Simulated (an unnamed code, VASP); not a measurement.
**CsI in VASP and in the unnamed code**

File INCAR:

```
SYSTEM = CsI
ALGO = Normal
EDIFF = 1E-7
ENCUT = 520
GGA = PS
ISIF = 2
ISMEAR = 0
LASPH = .TRUE.
LCHARG = .TRUE.
LELF = .TRUE.
LREAL = .FALSE.
LVHAR = .TRUE.
LWAVE = .FALSE.
NBANDS = 15
NELM = 100
PREC = Accurate
SIGMA = 0.05
```

File KPOINTS:

```
k-points
0
G
  6 6 6
  0 0 0
```

File POSCAR:

```
CsI
1.0
    4.5667000000      0.0000000000      0.0799172500
    0.0000000000      4.5667000000      0.0000000000
    0.0799172500      0.0000000000      4.5667000000
Cs I
1 1
Direct
    0.0000000000      0.0000000000      0.0000000000
    0.5000000000      0.5000000000      0.5000000000
```

Input for the unnamed code:

```yaml
crystal:
  lattice:
    - [4.5667, 0.0, 0.07991725]
    - [0.0, 4.5667, 0.0]
    - [0.07991725, 0.0, 4.5667]
  atoms:
    - { symbol: Cs, position: [0.0, 0.0, 0.0] }
    - { symbol: I, position: [0.5, 0.5, 0.5] }
basis:
  ecutwfc: 420
kpoints:
  mp_grid: { grid: [6, 6, 6] }
hamiltonian:
  xc: pbesol
scf:
  occupations: { method: gaussian, width: 0.05 }
output:
  forces: true
  stress: true
  eigenvalues: true
```

Change from the starting cell: strain +0.0350 x Voigt [0, 0, 0, 0, 1, 0], atoms carried along.

Alike in both runs: task single point; functional PBEsol; k mesh 6 × 6 × 6; occupations gaussian, width 0.05 eV; no spin polarisation.

|  | VASP | unnamed code |
| --- | --- | --- |
| version | VASP 6.6.1 | unnamed code |
| potentials or method | VASP PAW PBE potentials, release 64 (Cs_sv, I) | scalar-relativistic, plane waves, PAW |
| plane-wave cutoff (eV) | 520 | 420 |
| valence electrons in the cell | 16 | 26 |

The unnamed code gave:

* gap on the k mesh at the Fermi level (eV): 3.72
* least direct gap on the mesh (eV): 3.80
* pressure (GPa): -0.4
* largest component of the traceless stress (GPa): 0.19

Question: Estimate VASP's values.

Answer: gap on the k mesh at the Fermi level (eV): 3.70; least direct gap on the mesh (eV): 3.79; pressure (GPa): -0.4; largest component of the traceless stress (GPa): 0.20.

The functional is the same, so the differences come from potentials, cutoffs and numerics. The two sets of potentials don't hold the same shells in valence.

Caveats: the PAW data sets were made with another functional, which shifts forces and pressure a little (VASP); spin-orbit coupling is left out, which moves the levels of the heavy elements. A k mesh can miss the band edges.
